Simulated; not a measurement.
## CaGe2: what symmetry allows forces and stress to be

```yaml
crystal:
  lattice:
    - [2.05472, 1.18630, 10.15305]
    - [-2.05472, 1.18630, 10.15305]
    - [0.00000, -2.37259, 10.15305]
  atoms:
    - { symbol: Ca, position: [0.92105, 0.92105, 0.92105] }
    - { symbol: Ca, position: [0.07532, 0.07532, 0.07532] }
    - { symbol: Ge, position: [0.81261, 0.81261, 0.81261] }
    - { symbol: Ge, position: [0.18950, 0.18950, 0.18950] }
    - { symbol: Ge, position: [0.64839, 0.64839, 0.64839] }
    - { symbol: Ge, position: [0.35313, 0.35313, 0.35313] }
```

All numbers below come from DFT PBEsol, scalar-relativistic, plane waves, PAW.

Cutoff 420 eV; k points 12×12×12 on the computed 6-atom cell (Γ-centred); Gaussian smearing, width 0.10 eV; no spin polarisation.

This distorted cell has space group R3m, with 6 operations.

Problem. Without a calculation: in which directions can each atom feel a force?

Solution. A force must be left unchanged by every operation that keeps its atom in place, so it lies in the space that those operations leave fixed. Atoms that the group maps onto each other feel forces of one size.
```tsv
atom	site symmetry	operations at the site	equivalent to atom	allowed force (Cartesian)
Ca1	3m	6	1	along (0.00, 0.00, 1.00)
Ca2	3m	6	2	along (0.00, 0.00, 1.00)
Ge3	3m	6	3	along (0.00, 0.00, 1.00)
Ge4	3m	6	4	along (0.00, 0.00, 1.00)
Ge5	3m	6	5	along (0.00, 0.00, 1.00)
Ge6	3m	6	6	along (0.00, 0.00, 1.00)
```

That leaves 6 independent force components of 18, tied by 1 condition that the forces sum to zero, so 5 remain. A relaxation in this cell that keeps the symmetry moves the atoms in these directions alone.

Problem. And the stress tensor?

Solution. It must be invariant under the point group, which leaves 2 independent components: yz, xz, xy vanish; xx = yy.

Problem. Do the computed values obey this?

Solution. Yes. Forces (eV/Å):
```
Ca1  0.000  0.000 -0.283
Ca2  0.000  0.000  0.787
Ge3  0.000  0.000  1.137
Ge4  0.000  0.000 -1.387
Ge5  0.000  0.000  0.725
Ge6  0.000  0.000 -0.979
```

Stress (GPa, compression positive, xx yy zz yz xz xy): -3.47 -3.47 -5.44 0.00 0.00 0.00. The program imposes the same operations on density, forces and stress, so this confirms the analysis and is no independent test of the calculation.

The PBEsol single point behind this (6 atoms in its input) took 1.8 min of wall time on one thread (processor not recorded). The program was a development build.
